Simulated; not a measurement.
System: NdSiRu (parent space group No. 129, strained and rattled), 6 atoms in the cell.

Computed with PBE, all-electron LAPW, scalar-relativistic with a first-order correction to Dirac's equation for the inner shells, point nucleus.

k-mesh 3×3×2 Γ-centred; Fermi–Dirac smearing of 0.15 eV; no spin polarisation; no spin–orbit coupling.

```
Nd Si Ru
1.0
     4.19018    0.04760   -0.02217
     0.04760    4.17034    0.03165
    -0.03596    0.05133    6.84360
Nd Si Ru
2 2 2
Cartesian
  1.2036 1.6712 0.9891
  3.2127 3.7598 5.4861
  1.1832 1.5986 4.3281
  3.1998 3.7608 1.9872
  3.1686 1.5934 3.1616
  1.1765 3.7264 3.1401
```

Q: What pressure does the calculation give?

A: The pressure is 2.45 GPa, so at these settings the cell is compressed and would expand.

Q: Which atom feels the largest force? Give all forces.

A: Ru5, 1.880 eV/Å.

```csv
atom,Fx (eV/Å),Fy (eV/Å),Fz (eV/Å)
Nd1,-0.485,-0.042,-0.225
Nd2,0.295,-0.192,-0.389
Si3,-1.124,0.436,1.036
Si4,0.939,-0.602,-0.865
Ru5,1.543,1.075,-0.036
Ru6,-1.167,-0.674,0.479
```

The k-mesh is coarse, so these values belong to this mesh and can lie far from the converged ones. The open f shell is treated without spin here, so this is a model state and not the ground state.
